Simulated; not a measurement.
Crystal: SiC (Moissanite 3C).

```
Si C
1.0
     0.00000    2.17900    2.17900
     2.17900    0.00000    2.17900
     2.17900    2.17900    0.00000
Si C
1 1
Direct
  0.00000 0.00000 0.00000
  0.75000 0.75000 0.75000
```

Base run:

- Program: an electronic-structure code
- Functional: HF
- Potentials or basis: built-in PAW
- Cutoff: 420 eV
- Density cutoff: 1680 eV
- k mesh: 6 × 6 × 6
- Occupations: fermi-dirac, width 0.05 eV
- Spin: no spin polarisation

Its results: band gap on the k mesh 8.68 eV, indirect (least direct gap 12.97 eV).

Question: After a change of settings the same cell gave: band gap on the k mesh 2.96 eV, indirect (least direct gap 6.47 eV). Which change was it?
A. functional from HF to revPBE0
B. functional from HF to BLYP; k mesh from 6 × 6 × 6 to 10 × 10 × 10
C. functional from HF to HSE06
D. functional from HF to PBE; k mesh from 6 × 6 × 6 to 8 × 8 × 8

Answer: A.

Not every run made on this cell is shown here.

Time and hardware: 12 timed runs behind this (inputs of 2 atoms) took 0.55 to 62 s of wall time each (median 49 s), on 2 threads of various AMD EPYC, Arm Neoverse and Intel Xeon processors. The hosts were shared, so the times are rough. The program was a development build.
